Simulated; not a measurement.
Free-standing chains of the atoms of RbCl, named by their start (strip: triangular double chain, ladder: square double chain); atoms and period are relaxed, and energies count from relaxed bulk RbCl (Fm-3m, 37.57 Å³/atom, gap on the mesh 4.84 eV).

Computed with DFT PBE, scalar-relativistic, plane waves, PAW.

Plane waves to 420 eV, a k mesh through Γ of 1×1×11 on the computed 2-atom cell and Gaussian smearing (0.05 eV); collinear spin from starting moments 0.5 0.5 μB.

Start (dimerised chain):

```
Rb Cl
1.0
     9.00000    0.00000    0.00000
     0.00000    9.30000    0.00000
     0.00000    0.00000    6.02843
Rb Cl
1 1
Direct
  0.50000 0.50000 0.00000
  0.50000 0.50000 0.46500
```

**Question.** Give the relaxed structure and its energy.

**Answer.** The free energy falls by 42 meV/atom.

```
excess energy (eV per host atom)                      : 0.432
period (Å)                                            : 6.040
gap on the mesh (eV)                                  : 4.15
highest filled level or Fermi level under vacuum (eV) : 5.48
size of the moment (μB per cell)                      : 0.00
```

Relaxed structure:
```xyz
2
Lattice="9.0000 0.0000 0.0000 0.0000 9.3000 0.0000 0.0000 0.0000 6.0402" Properties=species:S:1:pos:R:3 pbc="T T T"
Rb    4.5000    4.6500   -0.1056
Cl    4.5000    4.6500    2.9143
```

An odd mesh misses points on the zone edge, so a gap read on it can be too wide.

Each run keeps its start's symmetry and one magnetic start, so lower states can exist.

The run took 34 s on 2 threads of Intel(R) Xeon(R) Platinum 8375C CPU @ 2.90GHz (Ice Lake), with other jobs on the host, peak memory 0.71 GiB.